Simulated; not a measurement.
# BaCu2Se2: optics inputs, tried as typed, part 4 of 4

Aim: run 4 optics inputs for BaCu2Se2 as typed, and read from each log whether it ends well.

Plane waves, PAW; the settings change from run to run, as each input shows; no spin polarisation; no spin-orbit coupling unless a run is so named.

### Step 5. Input 4

input.yaml

```yaml
crystal:
  lattice:
    - [-2.0186796469, 2.0186796469, 6.5956812737]
    - [2.0186796469, -2.0186796469, 6.5956812737]
    - [2.0186796469, 2.0186796469, -6.5956812737]
  atoms:
    - { symbol: Ba, position: [0.0, 0.0, 0.0] }
    - { symbol: Cu, position: [0.75, 0.25, 0.5] }
    - { symbol: Cu, position: [0.25, 0.75, 0.5] }
    - { symbol: Se, position: [0.3620649044, 0.3620649044, 0.0] }
    - { symbol: Se, position: [0.6379350956, 0.6379350956, 0.0] }
kpoints:
  mp_grid: { grid: [4, 4, 4] }
hamiltonian:
  xc: r2scan
scf:
  occupations: { method: fixed }
output:
  optics:
    e_range: [0, 15]
    de: 0.1
    sigma: 0.15
    scissors: 1.5
    scheme: gaussian
    bands: scf
```

Started as:

```bash
$ dft run input.yaml --threads 2 --pin off --max-ram 29491MiB --backend cpu --events-out ev --progress --plain --runs-dir out
```

Log:

```text
basis.fft_grid_basis auto: the FFT boxes are laid along the combinations [[1, 0, 1], [0, 1, 1], [0, 0, 1]] of the cell's own vectors, 4.037, 4.037 and 7.187 Å long. The dense box has 30×30×54 points. Along the cell's own vectors, as sized, it would have 54×54×54, 3.24 times as many. Of the 16 symmetry operations that the crystal satisfies within crystal.symmetry.tolerance (time reversal apart; of a slab, those that keep its plane) the dense box along the cell's own vectors carries 16, and the one as laid loses 12 of those. basis.fft_grid_basis: typed keeps the cell's own vectors: state it where this run's energies or levels are differenced outside the engine with another run's, or held beside a run that keeps those vectors.
Engine: dft, x86_64-unknown-linux-gnu
Pseudopotentials: kind: paw
Pseudopotential: Ba, paw, valence charge 10, recommended cutoff 500 eV (meta_gga), Ba.paw
Pseudopotential: Cu, paw, valence charge 19, recommended cutoff 500 eV (meta_gga), Cu.paw
Pseudopotential: Se, paw, valence charge 16, recommended cutoff 500 eV (meta_gga), Se.paw
Functional definition: r2SCAN
  parameter k0 = 0.174
  parameter k1 = 0.065
  parameter a1 = 4.9479
  exchange = r2scan_x(k0 = k0, k1 = k1, a1 = a1)
  correlation = r2scan_c
Crystal: 5 atoms, lattice volume = 107.511 Å³
Basis set: ecut = 500 eV, 2753 PW (Γ), FFT grids on a1+a3, a2+a3, a3, exchange–correlation on 120×120×216 points (64 copies of the dense FFT grid, shifted against one another)
Bands: 48, of which v1, the nominal top of the filled ones, is band 40 counted from 1 (39 counted from 0)
Symmetry: 16 space group operations
Space group: I4/mmm (ITA 139), of the structure as read, at distance tolerance 4.8e-5 Å
k-points: 13 of 64
Non-local potential: Ba, projectors of the file, l = 0: 3, l = 1: 2, l = 2: 2, l = 3: 2
Non-local potential: Cu, projectors of the file, l = 0: 3, l = 1: 2, l = 2: 3, l = 3: 1
Non-local potential: Se, projectors of the file, l = 0: 2, l = 1: 2, l = 2: 3, l = 3: 1
PAW form: soft (Blöchl's): semilocal exchange-correlation on the pseudo side does not see the compensation charge
PAW frozen core: Ba, regenerated for the run's functional (the file was generated under x = pbe(κ = 0.804, μ = 0.2195149727645171), c = pbe(β = 0.06672455060314922))
PAW frozen core: Cu, regenerated for the run's functional (the file was generated under x = pbe(κ = 0.804, μ = 0.2195149727645171), c = pbe(β = 0.06672455060314922))
PAW frozen core: Se, regenerated for the run's functional (the file was generated under x = pbe(κ = 0.804, μ = 0.2195149727645171), c = pbe(β = 0.06672455060314922))
PAW one-centre angular grid: Ba, 302 points (default); XC on 160 Gauss nodes
PAW one-centre angular grid: Cu, 590 points (default); XC on 160 Gauss nodes
PAW one-centre angular grid: Se, 590 points (default); XC on 160 Gauss nodes
Initial density: superposition of atomic densities (neutral atoms: chi_scale 0, normalization atom), corrected by the library's trained network
Initial wavefunctions: pseudopotential atomic-orbital guess
Functional: x = r2scan, c = r2scan; τ floored in thin density (d = 2e-4 eV/Å³)
SCF iter   1: F=—  HF=-30188.290653 eV  |F-HF|=—  |Δ(HF+E_count)|=         —  Δρ=2.61e-2  dr2=5.59e-1  dr2_τ=1.11e-2  ethr=1.77e-3  ⟨swp⟩=4.5  Hψ=2294  notcnv=0  defer=62
preconditioner: auto → Resta (q_TF=auto, 2.597 Å⁻¹)  ε∞=6.6  [insulator: Δε(μ)=1.041 eV  Ē_g=9.810 eV  n_scr=32 (ndim 8)  ℏωp=23.2 eV  f_vac=0.007  ε∞_Penn≈6.6]
SCF iter   2: F=—  HF=-30188.331438 eV  |F-HF|=—  |Δ(HF+E_count)|=   4.08e-2  Δρ=1.59e-2  dr2=1.62e-1  dr2_τ=3.65e-3  ethr=6.98e-4  ⟨swp⟩=2.5  Hψ=1268  notcnv=0  defer=71
SCF iter   3: F=—  HF=-30188.277134 eV  |F-HF|=—  |Δ(HF+E_count)|=   5.43e-2  Δρ=6.68e-3  dr2=5.25e-2  dr2_τ=3.03e-4  ethr=2.03e-4  ⟨swp⟩=2.2  Hψ=1128  notcnv=0  defer=77
SCF iter   4: F=—  HF=-30188.266783 eV  |F-HF|=—  |Δ(HF+E_count)|=   1.04e-2  Δρ=1.09e-3  dr2=2.14e-3  dr2_τ=5.35e-5  ethr=6.56e-5  ⟨swp⟩=3.0  Hψ=963  notcnv=0  defer=78
SCF iter   5: F=—  HF=-30188.266874 eV  |F-HF|=—  |Δ(HF+E_count)|=   9.10e-5  Δρ=7.65e-4  dr2=5.89e-4  dr2_τ=1.34e-5  ethr=2.68e-6  ⟨swp⟩=2.0  Hψ=1052  notcnv=0  defer=78
SCF iter   6: F=—  HF=-30188.266935 eV  |F-HF|=—  |Δ(HF+E_count)|=   6.11e-5  Δρ=3.30e-4  dr2=1.16e-4  dr2_τ=7.10e-7  ethr=7.36e-7  ⟨swp⟩=2.0  Hψ=883  notcnv=0  defer=78
SCF iter   7: F=—  HF=-30188.266939 eV  |F-HF|=—  |Δ(HF+E_count)|=   3.88e-6  Δρ=9.36e-5  dr2=6.84e-6  dr2_τ=8.25e-8  ethr=1.45e-7  ⟨swp⟩=2.0  Hψ=866  notcnv=0  defer=55
SCF iter   8: F=—  HF=-30188.266931 eV  |F-HF|=—  |Δ(HF+E_count)|=   8.15e-6  Δρ=1.55e-5  dr2=2.89e-7  dr2_τ=6.48e-9  ethr=8.56e-9  ⟨swp⟩=2.0  Hψ=1062  notcnv=0  defer=40
SCF iter   9: F=—  HF=-30188.266931 eV  |F-HF|=—  |Δ(HF+E_count)|=   1.20e-7  Δρ=6.62e-6  dr2=4.16e-8  dr2_τ=3.75e-10  ethr=3.61e-10  ⟨swp⟩=2.0  Hψ=898  notcnv=0  defer=40
SCF iter  10: F=—  HF=-30188.266931 eV  |F-HF|=—  |Δ(HF+E_count)|=   7.35e-9  Δρ=6.05e-7  dr2=4.67e-10  dr2_τ=6.91e-12  ethr=5.20e-11  ⟨swp⟩=2.0  Hψ=834  notcnv=0  defer=40
SCF iter  11: F=—  HF=-30188.266931 eV  |F-HF|=—  |Δ(HF+E_count)|=  3.57e-10  Δρ=1.39e-7  dr2=1.90e-11  dr2_τ=4.54e-13  ethr=1.00e-12  ⟨swp⟩=2.0  Hψ=1099  notcnv=0  defer=40
SCF iter  12: F=-30188.266931 eV  HF=-30188.266931 eV  |F-HF|=3.64e-12  |Δ(HF+E_count)|=  1.46e-11  Δρ=5.29e-8  dr2=2.56e-12  dr2_τ=4.33e-14  ethr=1.00e-12  ⟨swp⟩=12.8  Hψ=3002  notcnv=0
SCF 1 converged in 12 iterations: F = -30188.266931 eV  dr2 = 2.56e-12
Optics k sum: 0 of 13 k-points
[...]
NSCF: frozen V_eff on 1 k-points
NSCF: frozen V_eff on 1 k-points
SCF converged after 12 iterations
Free energy (F): -30188.266931 eV
Harris-Foulkes:  -30188.266931 eV  (|F-HF|=3.64e-12)
Internal energy: -30188.266931 eV  (E = F + TS)
E sigma→0 (E₀):  -30188.266931 eV
Fermi energy:    11.323276 eV
--- Per-component energies (eV) ---
  E_band       = -1663.634260
  E_kinetic    = 1009.987332
  E_local      = -17956.436787  (includes V_loc(G=0)·N_el)
  E_nonlocal   = -319.686812
  E_hartree    = 8409.000872
  E_xc         = -520.835528
  E_vxc        = -606.263301  (∫ρ·V_xc dr)
  E_paw        = -12479.535171  (= ΣΔE_a)
  E_vpaw       = -643.702533  (= ΣTr[D̂ρ^β])
  E_aug_tail   = -0.000120  (compensation charges beyond the density's cutoff)
  E_vtau       = 34.466395  (kinetic-family band-sum trace: ∫τ·v_τ [+ j·A + Jᵃ·Aᵃ] dr)
  E_ewald      = -8326.699376
  E_core_change = -4.061341  (= ΣΔE_core)
  E_smearing   = -0.000000  (= −TS)
  E_closure    = -0.000000  (closes the sum)
  Σ components = -30188.266931   (vs F -30188.266931, Δ=0.00e0)
--- Band table (eV; the first three rows and the last of 13) ---
  k-point 0: bands = ["-104.2284", "-104.2266", "-60.0932", "-60.0920", "-60.0920", "-60.0907", "-60.0782", "-60.0782", "-37.1316", "-37.1316", "-37.1316", "-37.1316", "-37.1286", "-37.1280", "-37.1230", "-37.1229", "-37.1203", "-37.1202", "-17.7718", "-3.3063", "-3.0538", "-2.3693", "-2.3693", "-1.3868", "5.3150", "7.4294", "7.4294", "7.4484", "7.7906", "7.7906", "8.4805", "9.1551", "9.2978", "9.6810", "9.7937", "9.7937", "10.0336", "11.3145", "11.3145", "11.3233", "12.0096", "12.8780", "14.5958", "14.7914", "15.0435", "16.4539", "16.4539", "16.5857"]
  k-point 1: bands = ["-104.2279", "-104.2271", "-60.0927", "-60.0926", "-60.0913", "-60.0858", "-60.0845", "-60.0776", "-37.1318", "-37.1317", "-37.1316", "-37.1315", "-37.1285", "-37.1279", "-37.1228", "-37.1227", "-37.1204", "-37.1203", "-17.7186", "-3.3426", "-2.8354", "-2.6577", "-1.9046", "-1.8244", "5.6609", "6.4046", "6.8852", "7.4354", "7.4738", "7.9543", "8.7233", "9.0806", "9.1671", "9.2379", "9.4387", "9.4505", "10.1590", "10.2879", "10.5389", "10.8664", "13.6496", "14.5504", "14.7181", "15.1991", "15.5880", "15.7826", "16.6906", "17.2578"]
  k-point 2: bands = ["-104.2275", "-104.2275", "-60.0934", "-60.0934", "-60.0919", "-60.0919", "-60.0770", "-60.0770", "-37.1319", "-37.1318", "-37.1316", "-37.1315", "-37.1285", "-37.1279", "-37.1225", "-37.1225", "-37.1204", "-37.1204", "-17.6672", "-2.9307", "-2.9260", "-2.4442", "-2.2751", "-2.0309", "5.4654", "5.8325", "6.7621", "6.9938", "7.5427", "8.2773", "8.7848", "8.8502", "8.9030", "9.0955", "9.4133", "9.4855", "9.4858", "9.5638", "10.1475", "10.2062", "13.5911", "14.5750", "15.5327", "15.9992", "16.3093", "16.6774", "17.8236", "18.4952"]
  k-point 12: bands = ["-104.2284", "-104.2266", "-60.0932", "-60.0920", "-60.0920", "-60.0907", "-60.0782", "-60.0782", "-37.1317", "-37.1317", "-37.1315", "-37.1315", "-37.1286", "-37.1280", "-37.1230", "-37.1229", "-37.1203", "-37.1202", "-17.7717", "-3.6435", "-2.4468", "-2.3695", "-2.3695", "-1.7013", "6.3792", "6.5218", "7.3199", "7.3199", "7.9144", "7.9144", "8.4812", "9.2340", "9.5098", "9.6490", "9.6817", "9.8882", "9.8882", "10.0336", "11.2233", "11.2233", "12.1167", "13.4708", "14.8780", "15.6576", "15.9894", "16.0665", "16.5739", "16.8180"]
```

It took 60 s on 2 threads of AMD EPYC 7R13 (Zen 3), shared host; peak memory 1.2 GiB.

From the head of optics.tsv:

```
# eps_inf(xx yy zz) = 6.400764 6.400764 6.537433
# eps_inf_bands = summed_by_request
# eps_inf_summed_bands(xx yy zz) = 6.400764 6.400764 6.537433
# eps2_relative_error = 0.0053
# eps_inf_relative_error = 0.0037
# f_sum_n_eff(xx yy zz) = 18.626093 18.626093 18.388878 of n_electrons = 80.000000
# n_bands = 48
# valid_up_to_ev = 6.304739
# least_direct_gap_ev = 6.863695e-1 at k(fractional) = 0.000000 0.000000 0.000000, k_point = 0, channel = 0, bands = 39 40 (counted from 0)
```

The dielectric function from optics.tsv (yy equals xx), one row in 3 (narrow peaks fall between the rows), cut at 6.3 eV, above which the bands summed leave lines out:

```tsv
E (eV)	ε₂ xx	ε₂ zz	ε₁ xx	ε₁ zz
1.70	0.00	0.00	7.36	7.31
2.00	0.07	0.00	8.30	7.73
2.30	2.56	0.06	8.98	8.43
2.60	2.38	0.41	6.88	9.31
2.90	1.49	0.98	7.14	10.86
3.20	1.42	4.26	8.05	12.83
3.50	1.80	7.70	9.29	9.48
3.80	3.99	7.30	10.59	7.27
4.10	6.91	6.33	9.63	6.57
4.40	7.75	6.83	7.02	6.63
4.70	6.72	7.05	4.75	5.43
5.00	5.08	7.00	5.74	5.52
5.30	6.44	8.14	6.99	4.79
5.60	8.60	8.45	6.01	3.26
5.90	9.48	6.70	3.84	1.63
6.20	7.60	5.39	2.09	3.01
```

Tallest peaks of ε₂ in the range shown (mean of the periodic axes): 2.1 at 2.40 eV, 7.6 at 4.50 eV, 8.6 at 5.70 eV.

### Step 6. Summary

The summary covers parts 1 to 4.

| input | settings | ended | result | fault | time |
| --- | --- | --- | --- | --- | --- |
| 1 | r2SCAN, 4×4×4, fermi-dirac width 5 eV, scissors 0 eV | converged | ε∞ 4.26 (xx, yy), 4.22 (zz); tallest peak of ε₂: no peak (complete to 6.8 eV) | a broadening of 5 eV washes out every line | 77 s |
| 2 | PBE, 6×6×6, gaussian width 0.03 eV, scissors 0 eV | converged | ε∞ 12.72 (xx, yy), 12.15 (zz); tallest peak of ε₂: 10.4 at 4.00 eV (the range starts at 2.0 eV, above the onset) |  | 1.8 min |
| 3 | PBEsol, 8×8×8, gaussian width 0.05 eV, scissors 0.6 eV | converged | ε∞ 9.94 (xx, yy), 9.83 (zz); tallest peak of ε₂: 10.3 at 4.60 eV (complete to 5.3 eV) |  | 61 s |
| 4 | r2SCAN, 4×4×4, gaussian width 0.15 eV, scissors 1.5 eV | converged | ε∞ 6.40 (xx, yy), 6.54 (zz); tallest peak of ε₂: 8.6 at 5.70 eV (complete to 6.3 eV) |  | 60 s |

In words: 4 converged. Among the runs without a faulty setting ε∞ spans 6.45 (r2SCAN, scissors 1.5 eV) to 12.53 (PBE, scissors 0 eV); meshes, bands summed and other settings differ too, as the inputs show. These values shouldn't be quoted for the material: the settings weren't chosen for accuracy.
